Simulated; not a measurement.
**Band table of CsBr**

```yaml
crystal:
  lattice:
    - [0.00000, 3.39860, 3.39860]
    - [3.39860, 0.00000, 3.39860]
    - [3.39860, 3.39860, 0.00000]
  atoms:
    - { symbol: Cs, position: [0.00000, 0.00000, 0.00000] }
    - { symbol: Br, position: [0.50000, 0.50000, 0.50000] }
```

The base volume is that of a database entry, so it needn't be at zero pressure; the structure needn't be the stable phase, at rest or compressed.

All numbers are PBE results (scalar-relativistic) from the program, with a Γ-centred 7×7×7 k mesh, Fermi–Dirac smearing of 0.03 eV, no spin polarisation. Methods: LAPW: all electrons, basis error target 1 meV/atom.

This run: volume at 0.8 of the series' base cell.

Spin–orbit coupling is left out, which matters for the heavy atoms.

Path points, in fractions of the reciprocal vectors: Γ (0.000, 0.000, 0.000), X (0.500, 0.000, 0.500), U (0.625, 0.250, 0.625), K (0.375, 0.375, 0.750), L (0.500, 0.500, 0.500), W (0.500, 0.250, 0.750). The distance column jumps between branches of the path. Levels in eV from the valence-band top; bands 19 to 30, counted from the lowest band of the run. The gap is 4.71 eV, the pressure 4.95 GPa.

```
# k(1/Å) point b19 b20 b21 b22 b23 b24 b25 b26 b27 b28 b29 b30
0.000 Γ -19.07 -12.31 -5.83 -5.83 -5.83 -0.11 -0.11 -0.11 4.86 6.39 6.39 6.39
0.154 - -19.07 -12.32 -5.85 -5.85 -5.80 -0.32 -0.11 -0.11 5.09 6.19 6.58 6.58
0.308 - -19.05 -12.35 -5.89 -5.89 -5.78 -0.68 -0.12 -0.12 5.57 5.78 7.15 7.15
0.462 - -19.03 -12.37 -5.96 -5.96 -5.89 -0.78 -0.10 -0.10 5.35 6.10 7.81 8.02
0.616 - -19.01 -12.36 -6.13 -6.02 -6.02 -0.55 -0.08 -0.08 5.00 6.64 8.10 9.07
0.770 - -19.00 -12.35 -6.37 -6.07 -6.07 -0.18 -0.05 -0.05 4.79 7.16 8.36 9.62
0.924 X -19.00 -12.34 -6.47 -6.09 -6.09 -0.03 -0.03 0.00 4.71 7.41 8.47 9.49
0.979 - -19.00 -12.34 -6.47 -6.09 -6.08 -0.05 -0.05 0.00 4.74 7.45 8.50 9.34
1.033 - -18.99 -12.35 -6.46 -6.08 -6.08 -0.10 -0.08 -0.01 4.82 7.55 8.59 9.05
1.088 - -18.99 -12.35 -6.44 -6.07 -6.06 -0.17 -0.13 -0.01 4.95 7.70 8.74 8.74
1.142 - -18.99 -12.36 -6.42 -6.05 -6.04 -0.27 -0.19 -0.02 5.13 7.90 8.42 8.94
1.197 - -18.99 -12.37 -6.40 -6.03 -6.02 -0.38 -0.27 -0.03 5.35 8.11 8.11 9.19
1.251 U -18.99 -12.38 -6.37 -6.01 -5.99 -0.49 -0.35 -0.05 5.61 7.82 8.26 9.25
1.817 K -18.99 -12.38 -6.37 -6.01 -5.99 -0.49 -0.35 -0.05 5.61 7.82 8.26 9.25
1.981 - -19.00 -12.40 -6.25 -5.93 -5.90 -0.80 -0.57 -0.09 6.52 7.07 8.15 8.47
2.144 - -19.01 -12.41 -6.12 -5.86 -5.83 -0.95 -0.67 -0.12 6.54 6.98 7.75 8.16
2.307 - -19.03 -12.39 -6.00 -5.82 -5.80 -0.87 -0.62 -0.13 6.25 6.50 7.17 8.11
2.471 - -19.05 -12.36 -5.91 -5.81 -5.80 -0.60 -0.42 -0.12 5.80 6.19 6.74 7.24
2.634 - -19.07 -12.33 -5.85 -5.82 -5.82 -0.27 -0.21 -0.11 5.14 6.30 6.47 6.61
2.798 Γ -19.07 -12.31 -5.83 -5.83 -5.83 -0.11 -0.11 -0.11 4.86 6.39 6.39 6.39
2.931 - -19.07 -12.32 -5.83 -5.83 -5.83 -0.20 -0.15 -0.15 5.05 6.35 6.48 6.48
3.065 - -19.06 -12.35 -5.84 -5.83 -5.83 -0.42 -0.28 -0.28 5.58 6.32 6.74 6.74
3.198 - -19.04 -12.38 -5.85 -5.83 -5.83 -0.69 -0.43 -0.43 6.29 6.41 7.16 7.16
3.331 - -19.03 -12.42 -5.86 -5.83 -5.83 -0.92 -0.58 -0.58 6.60 7.04 7.72 7.72
3.465 - -19.01 -12.44 -5.86 -5.82 -5.82 -1.07 -0.68 -0.68 6.94 7.45 8.35 8.35
3.598 L -19.01 -12.45 -5.87 -5.82 -5.82 -1.13 -0.71 -0.71 7.20 7.44 8.71 8.71
3.707 - -19.01 -12.45 -5.89 -5.86 -5.83 -1.08 -0.69 -0.67 7.15 7.33 8.70 8.74
3.816 - -19.00 -12.43 -5.97 -5.95 -5.83 -0.96 -0.62 -0.54 7.01 7.08 8.75 8.75
3.925 - -19.00 -12.42 -6.08 -6.07 -5.82 -0.86 -0.46 -0.38 6.81 6.81 8.61 8.93
4.034 - -19.00 -12.40 -6.18 -6.18 -5.82 -0.80 -0.27 -0.22 6.60 6.61 8.37 9.09
4.143 - -18.99 -12.38 -6.26 -6.26 -5.81 -0.77 -0.11 -0.10 6.47 6.47 8.16 9.00
4.252 W -18.99 -12.38 -6.28 -6.28 -5.81 -0.75 -0.06 -0.06 6.42 6.42 8.09 8.93
4.329 - -18.99 -12.38 -6.33 -6.23 -5.83 -0.71 -0.06 -0.05 5.94 6.96 8.05 8.97
4.406 - -18.99 -12.37 -6.38 -6.19 -5.88 -0.58 -0.06 -0.04 5.52 7.53 7.95 9.06
4.483 - -18.99 -12.36 -6.42 -6.15 -5.95 -0.40 -0.05 -0.02 5.18 7.81 8.12 9.04
4.560 - -18.99 -12.35 -6.45 -6.11 -6.02 -0.22 -0.04 -0.01 4.92 7.63 8.70 8.74
4.637 - -18.99 -12.34 -6.46 -6.09 -6.07 -0.09 -0.04 0.00 4.77 7.48 8.53 9.21
4.714 X -19.00 -12.34 -6.47 -6.09 -6.09 -0.03 -0.03 0.00 4.71 7.41 8.47 9.49
```

Run time: the run behind this (2 atoms in its input) took 8.2 s of wall time on one thread of Arm Neoverse V1, with a peak memory of 0.26 GiB. Launch command: `dft run input.yaml --threads 1 --pin off --max-ram 2048MiB --backend cpu --events-out ev --progress --plain --runs-dir out`. The host was shared, and the program was a development build.
